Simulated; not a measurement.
**Sn2Pt: the effect of functional**

Crystal: Sn2Pt.

```
Pt Sn
1.0
     0.00000    3.19094    3.19094
     3.19094    0.00000    3.19094
     3.19094    3.19094    0.00000
Pt Sn
1 2
Cartesian
  0.0000 0.0000 0.0000
  4.7864 4.7864 4.7864
  1.5955 1.5955 1.5955
```

The cell isn't the ideal one: volume scaled by 0.98.

Alike in all runs:

| Property | Result |
| --- | --- |
| Program | unnamed code |
| Task | single point |
| Potentials or basis | built-in PAW |
| k mesh | 7 × 7 × 7 |
| Occupations | fermi-dirac, width 0.05 eV |
| Spin | no spin polarisation |

```tsv
functional	cutoff	pressure (GPa)
LDA	420 eV (not typed: the program's choice for these potentials)	1.5
PBE	420 eV (not typed: the program's choice for these potentials)	9.2
PBEsol	420 eV (not typed: the program's choice for these potentials)	?
r2SCAN	500 eV (not typed: the program's choice for these potentials)	5.8
```

Question: What does the run with functional PBEsol give?

Answer: Pressure 4.2 GPa.

Caveats: the PAW data sets come from PBE, with cores solved anew for the run's functional, which leaves a small shift of forces and pressure (some runs).

Wall times with 3 atoms in the input: PBE single point, 1 s; LDA single point, 1 s; PBEsol single point, 1.4 s; r2SCAN single point, 3.6 s. They ran on 2 threads of Arm Neoverse V2. The times give a sense of scale, and aren't a controlled comparison. The hosts were shared, and the program was a development build.
